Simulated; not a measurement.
**181Ta nuclear quadrupole resonance in Sr₂LuTaO₆**

Cell: a Materials Project structure (computed, not necessarily an observed phase), taken as it stands.

Space group Pnn2 (No. 34); a = 5.8910, b = 8.2984, c = 5.8627 Å.

| site | Wyckoff | site symmetry | x | y | z |
| --- | --- | --- | --- | --- | --- |
| Sr | 4c | 1 | 0.4837 | 0.2519 | 0.0020 |
| Lu | 2a | ..2 | 0.0000 | 0.0000 | 0.0030 |
| Ta | 2b | ..2 | 0.0000 | 0.5000 | 0.0033 |
| O9 | 4c | 1 | 0.5104 | 0.2399 | 0.4864 |
| O13 | 4c | 1 | 0.2317 | 0.4973 | 0.2514 |
| O17 | 4c | 1 | 0.2504 | 0.0070 | 0.2732 |

One atom of each set is listed.

The numbers come from a DFT calculation (PBE, plane waves and PAW, scalar-relativistic, 420 eV cutoff, Γ-centred 4×3×4 k-points, Fermi–Dirac smearing 0.02 eV).

181Ta: I = 7/2, Q = 3170 mb (year-2017 value). Static lattice, zero field.

**Question.** The simulated lines lie at 18.8, 36.9, 55.5 MHz. What are |C_Q|, η and |V_zz| at Ta?

**Answer.** For I = 7/2 and η = 0 the lines are |C_Q|/14 times 1, 2 and 3; η shifts the lowest up most. Here |C_Q| = 259 MHz, η = 0.07 and |V_zz| = 3.38 × 10²¹ V/m². The calculation gives V_zz negative; the lines don't show the sign. The site has 6 O at 1.99–2.00 Å.

The largest force is 0.3 eV/Å, so the atoms aren't at the calculated equilibrium and relaxing them would move these values. Without spin–orbit coupling the gradients at and beside Ta can be off by some per cent, at some sites by more. With these PAW files V_zz is typically within 2 to 3 % of all-electron values, but misses above 10 % occur on Ta.

Time and hardware: the run behind this (20 atoms in its input) needed 2.2 min of wall time on one thread of Arm Neoverse V1. The command was `dft run input.yaml --threads 1 --pin off --max-ram 2560MiB --backend cpu --events-out ev --progress --plain --runs-dir out`. The host was shared with other jobs. The program was a development build.
